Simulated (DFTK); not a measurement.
ZnS:

```
Zn S
1.0
     0.00000    2.70200    2.70200
     2.70200    0.00000    2.70200
     2.70200    2.70200    0.00000
Zn S
1 1
Cartesian
  4.0530 4.0530 4.0530
  0.0000 0.0000 0.0000
```

Base run:

| Quantity | Value |
| --- | --- |
| Program | DFTK 0.8.2 |
| Functional | PBE |
| Potentials or basis | dojo.nc.sr.pbe.v0_4_1.standard.upf (PBE) |
| Cutoff | 1143 eV |
| k mesh | 9 × 9 × 9 |
| Occupations | fermi-dirac, width 0.05 eV |
| Spin | no spin polarisation |

Its results: band gap on the k mesh 2.11 eV, direct.

**Question.** The run is repeated on the same cell with these changes: functional from PBE to PBEsol; potentials or basis from dojo.nc.sr.pbe.v0_4_1.standard.upf (PBE) to dojo.nc.sr.pbesol.v0_4_1.standard.upf (PBEsol). What comes out?

**Answer.** Band gap on the k mesh 1.98 eV, direct.

Caveats: an odd mesh through Γ misses points on the zone boundary, where band edges often lie.

Not every run made on this cell is shown here.

Wall-clock times with 2 atoms in the input: PBE single point, 3.4 min on one thread of AMD EPYC 9R14 (Zen 4); PBEsol single point, 3.8 min on one thread of Intel Xeon Platinum 8488C (Sapphire Rapids). Each time covers all that its run computed. The hosts were shared with other jobs, which can slow a run.
